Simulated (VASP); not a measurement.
Runs of VASP 6.6.1 on GaN. The structure is orthorhombic, space group Imm2 (No. 44). The conventional cell has a = 3.020 Å, b = 4.270 Å, c = 3.020 Å, α = 90.00°, β = 90.00°, γ = 90.00°. Around Ga (site symmetry mm2) lie 2 N at 1.86 Å. N (site symmetry mm2) has 2 Ga at 1.86 Å as nearest neighbours. Measurements of this composition are mostly on another form, of space group No. 186.

| cell | gap on the mesh (eV) | pressure (GPa) | largest force (eV/Å) |
| --- | --- | --- | --- |
| atom 1 (Ga) moved by (-0.300, -0.300) A along x and z | 0.46 | 6.1 | (c) |
| atom 1 (Ga) moved by (-0.150, +0.000) A along x and z | 0.24 | -10.3 | 0.36 |
| atom 1 (Ga) moved by (-0.300, +0.000) A along x and z | 0.28 | (b) | 1.77 |
| atom 1 (Ga) moved by (-0.150, -0.150) A along x and z | 0.29 | (a) | 0.40 |

Alike in all rows: task single point; level LDA; potentials or basis VASP PAW LDA potentials, release 64 (Ga_d, N); no spin polarisation; k mesh 14 × 14 × 14; cutoff (eV) 520; smearing gaussian 0.03 eV.

**Question.** Estimate the missing entries.

**Answer.** (a) -7.8; (b) -1.9; (c) 1.44.

Caveats: forces of over 1 eV/Å show positions far from the minimum, so gaps and moduli don't describe the material at rest (some runs).

A k mesh can miss the band edges, and the runs leave out spin-orbit coupling on Ga.

Time and hardware: 4 timed runs behind this (LDA single point; inputs of 2 atoms) took 29 to 76 s of wall time each, on one MPI rank of Intel Xeon Platinum 8488C (Sapphire Rapids). Launch command: `mpirun -np 1 vasp_std > vasp.out`. The hosts were shared with other jobs.
